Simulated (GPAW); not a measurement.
Runs of GPAW 26.7.0 on HfTe2. It takes space group P-3m1 (No. 164, trigonal). Conventional cell: a = 3.992 Å, b = 3.992 Å, c = 7.032 Å, α = 90.00°, β = 90.00°, γ = 120.00°. Hf (site symmetry -3m) has 6 Te at 2.89 Å as nearest neighbours. Te (site symmetry 3m) is surrounded by 3 Hf at 2.89 Å. The cell is a database's computed one.

```csv
task,level,potentials or basis,spin,cell,k mesh,band path,band points,spin axis theta (degrees),spin axis phi (degrees),optimizer,pressure (GPa),largest force (eV/Å)
band structure,SOGGA,"PAW data sets generated in the run's folder for this functional, pw","SOC, no magnetisation",as given,6 × 6 × 3,"GMKGALHA,LM,KH",100,90,0,-,-2.3,(a)
band structure,PBEsol,"PAW data sets generated in the run's folder for this functional, pw",off,as given,8 × 8 × 4,"GMKGALHA,LM,KH",100,-,-,-,-2.2,0.03
band structure,r2SCAN,"GPAW PAW data sets (gpaw-data 1.2.1), pw","SOC, no magnetisation",as given,6 × 6 × 3,"GMKGALHA,LM,KH",80,0,0,-,0.2,0.03
relaxation of cell and atoms,LDA,"the program's PAW data sets (release 1.2.1) made for this functional, pw",off,relaxed,8 × 8 × 4,-,-,-,-,BFGS,0.0,-
```

Alike in all rows: cutoff (eV) 600; smearing fermi-dirac 0.05 eV.

**Question.** Estimate the missing entries.

**Answer.** (a) 0.02.

Caveats: spin-orbit coupling was added after a scalar SCF, so levels and gaps hold it while energy, forces, pressure and moments don't (some runs); this functional lacks dispersion, which binds the layers, so the pressure and a relaxed spacing across them are unreliable (some runs); the PAW data sets were made with another functional, which shifts forces and pressure a little (some runs); the real-space grid changes only in steps as the cell moves (some runs).

Runs at the PBE level aren't shown here.

Wall times with 3 atoms in the input: PBEsol band structure, 2.3 min; SOGGA band structure, 2.7 min; r2SCAN band structure, 6.4 min; LDA cell relaxation, 7.2 min. They ran on one thread of Arm Neoverse V1 or Arm Neoverse V2. This isn't a like-for-like benchmark. The hosts were shared, so the times are rough.
